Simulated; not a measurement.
## GeP3 (R-3m): the band gap by level of theory

All numbers come from an electronic-structure code. No magnetic order and no zero-point or thermal motion.

GeP3 (started from an entry of an open crystallographic database), relaxed with r2SCAN+rVV10. Space group R-3m (No. 166), trigonal; a = 7.123 Å, c = 9.131 Å in the conventional setting, 16.72 Å³ an atom. Ge is surrounded by 6 P at 2.49–2.67 Å; P is surrounded by 2 P at 2.25 Å and 2 Ge at 2.49–2.67 Å.

```
Ge P
1.0
     3.56149    2.05623    3.04376
    -3.56149    2.05623    3.04376
     0.00000   -4.11245    3.04376
Ge P
2 6
Cartesian
  0.0000 0.0000 2.3974
  0.0000 0.0000 6.7338
  1.8820 -1.0866 5.5198
  0.0000 2.1732 5.5198
  -1.8820 -1.0866 5.5198
  -1.8820 1.0866 3.6115
  1.8820 1.0866 3.6115
  0.0000 -2.1732 3.6115
```

Band edges at fixed r2SCAN+rVV10 geometry:

| level | k mesh | gap (eV) | kind | edges | least direct gap (eV) |
| --- | --- | --- | --- | --- | --- |
| PBE | 6×6×6 | none (overlap 2.26) | – | – | – |
| PBE+SOC | 6×6×6 | none (overlap 2.24) | – | – | – |
| r2SCAN | 6×6×6 | none (overlap 2.52) | – | – | – |

All runs use a smearing of 0.02 eV.
Wave cutoffs: 420 eV, 500 eV (r2SCAN).

With r2SCAN the bands overlap by 2.52 eV (counted from 1, band 29 peaks at T and band 30 bottoms out at Γ): no gap. With PBE+SOC the bands overlap by 2.24 eV (counted from 1, band 58 peaks at T and band 59 bottoms out at Γ): no gap.

No level opens a gap, but no hybrid is among them, and semilocal functionals can close a real gap.

Only the levels marked +SOC include spin-orbit coupling.

Overlapping bands make a metal at that level, for which these meshes are coarse; small forces, stresses and energy differences are uncertain.

Cost: 5 timed runs behind this (inputs of 8 atoms) took 6.6 to 40 s of wall time each (median 15 s), on 2 threads of AMD EPYC 7R13 (Zen 3), plus one NVIDIA H100 GPU for one of the runs. Among them: PBE band structure, 6.6 s on 2 threads; r2SCAN single point, 8.9 s on 2 threads; r2SCAN+rVV10 relaxation, 40 s on 2 threads. This isn't a like-for-like benchmark. The hosts were shared with other jobs. The program was a development build.
